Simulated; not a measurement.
# RbAu: two-dimensional strain map

Theory: DFT PBE, scalar-relativistic, plane waves, PAW. Settings: plane waves to 420 eV, k-mesh 8×8×8 (Γ-centred), Gaussian smearing 0.03 eV. Spin–orbit coupling is left out, which can shift energies with elements as heavy as these. No spin polarisation. Energies are free energies at this smearing, counted from the undisturbed cell; pressure is positive in compression.

Zero of the scan (as given, not relaxed at this level; it stands at 1.0 GPa):

```
CELL_PARAMETERS angstrom
4.09800 0.00000 0.00000
0.00000 4.09800 0.00000
0.00000 0.00000 4.09800
ATOMIC_POSITIONS crystal
Rb 0.50000 0.50000 0.50000
Au 0.00000 0.00000 0.00000
```

The cell is strained by p along both x and y and by q along z, fractional coordinates fixed. Points are written (p, q).

Energy above the undisturbed cell in meV/atom (a dash: not computed):

| p \ q | -0.080 | -0.040 | 0.000 | 0.040 | 0.080 |
| --- | --- | --- | --- | --- | --- |
| -0.080 | 188.4 | 134.3 | 94.8 | 68.7 | ? |
| -0.040 | 90.4 | 55.0 | 31.2 | 18.1 | 15.0 |
| 0.000 | 36.1 | 13.3 | 0.0 | ? | ? |
| 0.040 | 15.4 | 0.8 | -5.6 | ? | 3.7 |
| 0.080 | 20.8 | 11.2 | 8.9 | 13.2 | 23.6 |

Question: Fill in the withheld energies.

Answer: (-0.080, 0.080): 55.1; (0.000, 0.040): -4.4; (0.000, 0.080): -0.5; (0.040, 0.040): -4.5.

Run times: 25 of the runs behind this (PBE single point; inputs of 2 atoms) took 2.1 to 6 s of wall time each (median 4.8 s), on one thread (processor not recorded). Launch command: `dft run input.yaml --threads 1 --pin off --max-ram 1228MiB --backend cpu --events-out ev --progress --plain --runs-dir out`. The program was a development build.
